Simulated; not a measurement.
Calculated O-17 NMR of the central transition for AlH3O3

Cell: a computed structure from the Materials Project (it need not be an observed phase), taken as it stands.

Space group P-1 (No. 2); a = 5.0597, b = 6.2853, c = 7.0381 Å, α = 83.38°, β = 80.89°, γ = 81.41°.

| site | Wyckoff | site symmetry | x | y | z |
| --- | --- | --- | --- | --- | --- |
| Al1 | 2i | 1 | 0.0192 | 0.6651 | 0.3363 |
| Al2 | 2i | 1 | 0.5303 | 0.8352 | 0.1658 |
| H5 | 2i | 1 | 0.8803 | 0.9211 | 0.8787 |
| H6 | 2i | 1 | 0.3600 | 0.5200 | 0.1133 |
| H8 | 2i | 1 | 0.2192 | 0.2675 | 0.3219 |
| H9 | 2i | 1 | 0.2350 | 0.9717 | 0.6219 |
| H11 | 2i | 1 | 0.4044 | 0.6941 | 0.4990 |
| H14 | 2i | 1 | 0.2062 | 0.5407 | 0.8733 |
| O17 | 2i | 1 | 0.6994 | 0.1991 | 0.5834 |
| O18 | 2i | 1 | 0.1782 | 0.3783 | 0.4140 |
| O19 | 2i | 1 | 0.7541 | 0.5712 | 0.2171 |
| O21 | 2i | 1 | 0.2710 | 0.6684 | 0.0945 |
| O24 | 2i | 1 | 0.8125 | 0.9372 | 0.2686 |
| O26 | 2i | 1 | 0.3108 | 0.1028 | 0.1014 |

One atom of each set is listed.

Computed with an electronic-structure code: DFT, PBE, plane waves and PAW (field gradients read without the response of the frozen cores, which leaves them typically 4 to 6 % off), scalar-relativistic, 420 eV cutoff, Γ-centred 5×4×4 k-points, Fermi–Dirac smearing 0.02 eV.

O-17 has I = 5/2 and Q = -25.58 mb (Pyykkö 2018); at 14.1 T its Larmor frequency is ν₀ = 81.4 MHz. Only the quadrupole interaction is simulated: positions count from each site's isotropic chemical shift, and J coupling is left out, as are shift anisotropy and dipolar coupling, which fast spinning averages.

Question: Give C_Q, η, the quadrupolar product P_Q = |C_Q|(1 + η²/3)^½, the second-order isotropic shift and the breadth of the pattern (fast magic-angle spinning) for each O site.

Answer: 

```csv
site,first shell,C_Q (MHz),η,P_Q (MHz),δ_QIS (ppm),breadth (kHz)
O17,"1 H at 0.98 Å, 2 Al at 1.95–1.96 Å; also 1 H at 1.86 Å",-6.92,0.30,7.02,-44.6,8.32
O18,"1 H at 0.98 Å, 2 Al at 1.89–1.92 Å",-7.22,0.54,7.56,-51.7,9.77
O19,"1 H at 0.98 Å, 2 Al at 1.89–1.90 Å",-7.51,0.55,7.89,-56.3,10.6
O21,"1 H at 0.98 Å, 2 Al at 1.95–1.96 Å; also 1 H at 1.92 Å",-7.44,0.25,7.52,-51.1,9.49
O24,"1 H at 0.99 Å, 2 Al at 1.92 Å; also 1 H at 1.99 Å",-6.34,0.54,6.64,-39.9,7.54
O26,"1 H at 0.99 Å, 2 Al at 1.92–1.94 Å; also 1 H at 1.92 Å",-6.66,0.38,6.82,-42.1,7.91
```

δ_QIS = −(ν_Q²/30ν₀²)[I(I+1) − 3/4](1 + η²/3) × 10⁶ ppm with ν_Q = 3|C_Q|/[2I(2I−1)]; it falls as 1/B₀² in ppm, and the breadth as 1/B₀ in kHz.

At O17, O18, O19, O21, O24 and O26 V_zz points along its shortest bond, to H (within 8°) in each case.

Hardware: 1 thread of Intel Xeon Platinum 8259CL CPU @ 2.50GHz (Skylake/Cascade Lake) (x86_64; 44 cores open to the job, memory cap 2.5 GiB, no GPU), a shared host with a load of 0.6 a core. Wall time 58 s, CPU time 59 s, peak memory 0.87 GiB.
